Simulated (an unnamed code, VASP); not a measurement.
## Two plane-wave programs on NiO2

```
CELL_PARAMETERS angstrom
2.43686 -1.40644 0.00111
2.43686 1.40644 0.00111
-1.60470 0.00000 4.49391
ATOMIC_POSITIONS crystal
Ni 0.00000 0.00000 0.00000
O 0.73559 0.73559 0.20982
O 0.26441 0.26441 0.79018
```

Alike in both runs: functional PBE; dispersion D3(BJ); k mesh 8 × 8 × 4; occupations gaussian, width 0.1 eV; no spin polarisation.

The unnamed code relaxed the structure, and its values are those at the end. VASP's run is a single point on that final structure, the one shown.

|  | VASP | unnamed code |
| --- | --- | --- |
| version | VASP 6.6.1 | unnamed code |
| potentials or method | VASP PAW PBE potentials, release 64 (Ni, O) | scalar-relativistic, plane waves, PAW |
| plane-wave cutoff (eV) | 520 | 420 |
| valence electrons in the cell | 22 | 30 |

```csv
,VASP,unnamed code,unnamed code less VASP
gap on the k mesh at the Fermi level (eV),0.92,0.94,+0.028
least direct gap on the mesh (eV),1.12,1.15,+0.028
pressure (GPa),0.7,-0.2,-0.90
rms of the force components (eV/Å),0.023,0.011,-0.0118
```

The functional is the same, so the differences come from potentials, cutoffs and numerics. The two sets of potentials don't hold the same shells in valence.

A k mesh can miss the band edges. PBE gaps usually lie below the measured ones, often by a third to a half. Spin polarisation is off, so any magnetic state and its effect on volume and gap are missing.

Cost of the runs:

- unnamed code: 13 s of wall time on 2 threads of an Intel Xeon Platinum 8259CL (Skylake/Cascade Lake), started by `dft run input.yaml --threads 2 --pin off --max-ram 5120MiB --backend cpu --events-out ev --progress --plain --runs-dir out`.

Each run was timed once on a shared host, so it is rough. The unnamed code's time covers its whole relaxation, of 5 steps. The unnamed code was a development build. These times show the scale of the cost.
